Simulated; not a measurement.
Runs of the program on InTe. Symmetry: Fm-3m, No. 225, cubic system. Conventional cell: a = 6.160 Å, b = 6.160 Å, c = 6.160 Å, α = 90.00°, β = 90.00°, γ = 90.00°. Te (site symmetry m-3m) has 6 In at 3.08 Å as nearest neighbours. In (site symmetry m-3m) is surrounded by 6 Te at 3.08 Å.

```tsv
task	level	cell	k mesh	cutoff (eV)	gap on the mesh (eV)	pressure (GPa)	relaxed volume (Å³/atom)
relaxation of cell and atoms	PBEsol+D4	relaxed	8 × 8 × 8	-	-	0.0	28.56
relaxation of cell and atoms	PBEsol+D3(BJ)	relaxed	8 × 8 × 8	-	-	0.0	(a)
elastic constants	LDA	as given	6 × 6 × 6	215	none	-1.4	-
elastic constants	PBEsol	as given	6 × 6 × 6	215	none	0.0	-
phonons	LDA	as given	6 × 6 × 6	215	none	-	-
relaxation of cell and atoms	RPBE+D4	relaxed	8 × 8 × 8	-	-	0.0	29.40
```

Alike in all rows: potentials or basis all-electron LAPW, scalar-relativistic; no spin polarisation; smearing fermi-dirac 0.05 eV; basis error allowed 0.001 eV/atom.

Q: Fill in the values left out.

A: (a) 28.04.

Caveats: the k mesh is thin for a metal, which can move the energy by tens of meV per atom (some runs); a metal's response needs a denser mesh (some runs); the elastic tensor has a negative eigenvalue, so either the cell is unstable as it stands or the mesh is too thin (some runs).

A k mesh can miss the band edges, and the runs leave out spin-orbit coupling on In, Te.

A gap of «none» marks a metal or a gap under the smearing width.

Runs at the PBE level aren't shown here.

Wall times: RPBE+D4 cell relaxation (2 atoms), 25 s; PBEsol+D4 cell relaxation (2 atoms), 26 s; PBEsol+D3(BJ) cell relaxation (2 atoms), 29 s; LDA phonon run, 32 s; PBEsol elastic-constant run (2 atoms), 63 s; LDA elastic-constant run (2 atoms), 63 s. They ran on one thread of Intel Xeon Platinum 8375C (Ice Lake). The times give a sense of scale, and aren't a controlled comparison. The hosts were shared, so the times are rough. The program was a development build.
